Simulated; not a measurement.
A surface is cut from this relaxed crystal of GaP:

```
Ga P
1.0
     0.00000    2.75256    2.75256
     2.75256    0.00000    2.75256
     2.75256    2.75256    0.00000
Ga P
1 1
Direct
  0.00000 0.00000 0.00000
  0.75000 0.75000 0.75000
```

Miller indices refer to the conventional cell of F-43m (No. 216), a = 5.505 Å, b = 5.505 Å, c = 5.505 Å, α = 90.00°, β = 90.00°, γ = 90.00°. The bulk's gap is 1.58 eV.

Consider the (110) slab of 6 planes, 9.7 Å thick with 15 Å of vacuum as cut; outer planes GaP (top) and GaP (bottom), all atoms relaxed.

The calculation used DFT PBE, scalar-relativistic, plane waves, PAW. Settings: cutoff 420 eV, Γ-centred mesh 7×5×1 on the computed 12-atom cell, Gaussian smearing of 0.05 eV; no spin polarisation. A dipole correction removes the field between periodic images along c.

Q: Estimate the surface energy (mean of both faces).

A: 0.75 J/m².

Q: Give the gap of the slab on the mesh.

A: 1.21 eV.

Q: Estimate the bulk valence band top under the vacuum level.

A: 5.20 eV.

Q: Predict the bulk conduction band bottom under the vacuum level.

A: 3.62 eV.

Q: The top two planes lie 1.946 Å apart in the bulk. How does relaxation change this?

A: The spacing becomes 1.805 Å (-7.3 %), and the top plane rumples by 0.634 Å.

An odd mesh misses points on the zone edge, so a gap read on it can be too wide. Gaps are read on the k points sampled, so a band crossing between them can be missed.

Wall-clock times, where recorded: PBE cell relaxation (2 atoms), 3.4 s on 8 threads; PBE single point (2 runs, 2 to 12 atoms), 2.2 to 14 s each on 4 to 8 threads; PBE relaxation (12 atoms), 68 s on 4 threads. They ran on Arm Neoverse V2 or Intel Xeon at 2.7 GHz. The times give a sense of scale, and aren't a controlled comparison. The hosts were shared, and the program was a development build.
